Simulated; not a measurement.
# Cu3N under changes of volume

One of the cells (13.794 Å³/atom); the others are scaled copies at fixed shape and fractional positions:

```
CELL_PARAMETERS angstrom
3.80700 0.00000 0.00000
0.00000 3.80700 0.00000
0.00000 0.00000 3.80700
ATOMIC_POSITIONS crystal
Cu 0.00000 0.00000 0.50000
Cu 0.00000 0.50000 0.00000
Cu 0.50000 0.00000 0.00000
N 0.00000 0.00000 0.00000
```

* Program: an electronic-structure code
* Functional: LDA
* Potentials or basis: all-electron LAPW, scalar-relativistic
* Cutoff: 411 eV (chosen from the basis error)
* Basis error allowed: 0.002 eV/atom
* k mesh: 7 × 7 × 7
* Occupations: fermi-dirac, width 0.05 eV
* Spin: no spin polarisation

```csv
volume (Å³/atom),energy over the lowest point (meV/atom),pressure (GPa),gap on the mesh (eV)
12.966,0.00,-1.0,0.89
13.242,4.22,-3.9,0.92
13.518,13.15,-6.4,0.95
13.794,26.24,-8.7,0.98
14.070,43.02,-10.7,1.02
14.346,63.07,-12.5,1.05
14.622,?,?,?
```

Question: What does the run at 14.622 Å³/atom give?

Answer: Energy over the lowest point 85.97 meV/atom; pressure -14.1 GPa; gap on the mesh 1.08 eV.

Worked out: A Birch-Murnaghan fit of order 3 (a polynomial in V^(-2/3)) to the other rows has its minimum at 12.88 Å³/atom, just outside them, with B0 = V·E''(V) = 149 GPa and B' = 4.7. It gives 86.01 meV/atom at 14.622 Å³/atom, against the run's 85.97, and -dE/dV = -14.1 GPa, against -14.1. A straight line through the other rows of the gap, of slope 1.6 eV per unit of ln V, extrapolates to 1.08 eV, against the run's 1.08.

Energies are extrapolated to zero smearing.

Caveats: an odd mesh through Γ misses points on the zone boundary, where band edges often lie.

Timing: 7 timed runs behind this (LDA single point; inputs of 4 atoms) needed 13 s of wall time each, on 2 threads of Arm Neoverse V2. Launch command: `dft run input.yaml --threads 2 --pin off --max-ram 8192MiB --backend cpu --events-out ev --progress --plain --runs-dir out`. The hosts were shared with other jobs. The program was a development build.
